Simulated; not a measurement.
The system is LiO.

```xyz
2
Lattice="2.6716 0.0000 0.0000 0.0000 2.6716 0.0000 0.0000 0.0000 2.1319" Properties=species:S:1:pos:R:3 pbc="T T T"
O     1.3358    1.3358    1.0659
Li    0.0000    0.0000    0.0000
```

The cell comes from a database or a generator and needn't be the stable form of this composition.

Program: an electronic-structure code. Alike in all runs: potentials or basis all-electron LAPW, scalar-relativistic; no spin polarisation; cell as given.

Question: Order these runs on this cell by their pressure, lowest first.
A. level LDA; k mesh 10 × 10 × 12; cutoff (eV) 300; smearing fermi-dirac 0.05 eV; basis error allowed 0.001 eV/atom; mesh quality not flagged
B. level PBEsol; k mesh 10 × 10 × 12; cutoff (eV) 300; smearing fermi-dirac 0.05 eV; basis error allowed 0.001 eV/atom; mesh quality not flagged
C. level PBE; k mesh 5 × 5 × 6; cutoff (eV) 276; smearing fermi-dirac 0.04 eV; basis error allowed 0.002 eV/atom; mesh quality coarse

Answer: A (-10.9 GPa), B (-5.7 GPa), C (-0.5 GPa).

Caveats: some runs use coarse meshes; an odd number of electrons without spin polarisation forces a metal; a magnetic or distorted state may lie lower; the k mesh is thin for a metal, which can move the energy by tens of meV per atom (some runs).

Wall times with 2 atoms in the input: PBE single point, 1.8 s on one thread of Arm Neoverse V1; LDA band structure, 7.5 s on one thread of Arm Neoverse V2; PBEsol band structure, 8 s on one thread of Arm Neoverse V2. Each time covers all that its run computed. The hosts were shared with other jobs. The program was a development build.
